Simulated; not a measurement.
Ti:

```
Ti
1.0
     0.00000    2.03000    2.03000
     2.03000    0.00000    2.03000
     2.03000    2.03000    0.00000
Ti
1
Direct
  0.00000 0.00000 0.00000
```

This isn't the form of Ti at room conditions, which is hcp.

Base run:

| Quantity | Value |
| --- | --- |
| Program | unnamed code |
| Functional | r2SCAN |
| Potentials or basis | all-electron LAPW, scalar-relativistic |
| Cutoff | 225 eV (chosen from the basis error) |
| Basis error allowed | 0.001 eV/atom |
| k mesh | 11 × 11 × 11 |
| Occupations | fermi-dirac, width 0.05 eV |
| Spin | no spin polarisation |

Its results: pressure 4.3 GPa.

Q: The run is repeated on the same cell with these changes: functional from r2SCAN to LDA. What comes out?

A: Pressure -5.1 GPa.

Time and hardware: of two timed runs behind this, the shorter took 2.7 s of wall time and the longer 4.4 s, on one thread of AMD EPYC 7R13 (Zen 3). The hosts were shared, and the program was a development build.
